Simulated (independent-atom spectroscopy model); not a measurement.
## KNbS₂: X-ray fluorescence

Material: KNbS₂, density 4.145 g/cm³ (from a cell in the Crystallography Open Database). Calculated with the Sherman equation for a thick sample under monochromatic light: primary fluorescence only, ideal detector. Only a fixed set of main lines is modelled (Kα, Kβ; from Sc Lℓ, Lη, Lα, Lβ1-4,6,15, Lγ1-3; from Gd Mα and Mβ, which are rough), and Siegbahn partners within 80 eV are merged at their weighted mean. Lines under 1 keV or 0.3 % are left out.

Conditions: 20.216 keV photons, incidence 90°, take-off 30° from the surface.

```
energy (keV)  assignment  relative intensity  depth (μm)
       2.166    Nb Lα1,2                0.41         2.1
      16.521      Nb Kα2                52.0          32
      16.615      Nb Kα1               100.0          33
      18.617    Nb Kβ1,3                28.9          37
      18.952      Nb Kβ2                 4.3          38
```

The depth is the 1/e sampling depth of each line in this geometry.

No peak is listed for K, S: its lines are not excited, lie outside the range or fall under the cut.
